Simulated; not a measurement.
A plane-wave DFT run (scalar-relativistic PAW potentials unless the input names others): input and command.

```yaml
crystal:
  lattice:
    - [10.8, 0.0, 0.0]
    - [0.0, 11.1, 0.0]
    - [0.0, 0.0, 11.4]
  atoms:
    - { symbol: Xx, position: [0.3922688624, 0.3906538117, 0.4058249794], spin: 1.2 }
    - { symbol: C, position: [0.6005516346, 0.4016560398, 0.4034668575], spin: 0.4 }
    - { symbol: Hf, position: [0.3920132696, 0.603644889, 0.5968337593], spin: 1.2 }
    - { symbol: C, position: [0.5967829457, 0.6074223194, 0.6049178838], spin: 0.4 }
    - { symbol: Hf, position: [0.6134515639, 0.6048928362, 0.3924580899], spin: 1.2 }
    - { symbol: C, position: [0.3959639208, 0.6108119832, 0.399482416], spin: 0.4 }
basis:
  ecutwfc: 420
kpoints:
  mp_grid: { grid: [1, 1, 1] }
hamiltonian:
  xc: pbesol
scf:
  occupations: { method: gaussian, width: 0.05 }
  max_iter: 100
output:
  forces: true
  eigenvalues: true
magnetization:
  spin_polarized: true
relax:
  adjacent_minimum: "off"
  f_tol: 0.03
  max_steps: 40
```

```bash
dft run input.yaml --threads 4 --pin off --max-ram 11264MiB --backend cpu --events-out ev --progress --plain --runs-dir out
```

What is wrong with this input?

The program refuses it, because of an unknown element (crystal.atoms[0].symbol: "Hf" → "Xx"). With the sound run's settings it is accepted.

Abridged log:
```
Error: YAML parse error: error: line 7 column 17: `Xx` is not an element symbol (H … Og, case-exact)
 --> <input>:7:17
  |
5 |     - [0.0, 0.0, 11.4]
6 |   atoms:
7 |     - { symbol: Xx, position: [0.3922688624, 0.3906538117, 0.4058249794], spin: 1…
  |                 ^ `Xx` is not an element symbol (H … Og, case-exact)
8 |     - { symbol: C, position: [0.6005516346, 0.4016560398, 0.4034668575], spin: 0.…
9 |     - { symbol: Hf, position: [0.3920132696, 0.603644889, 0.5968337593], spin: 1.…
  |
```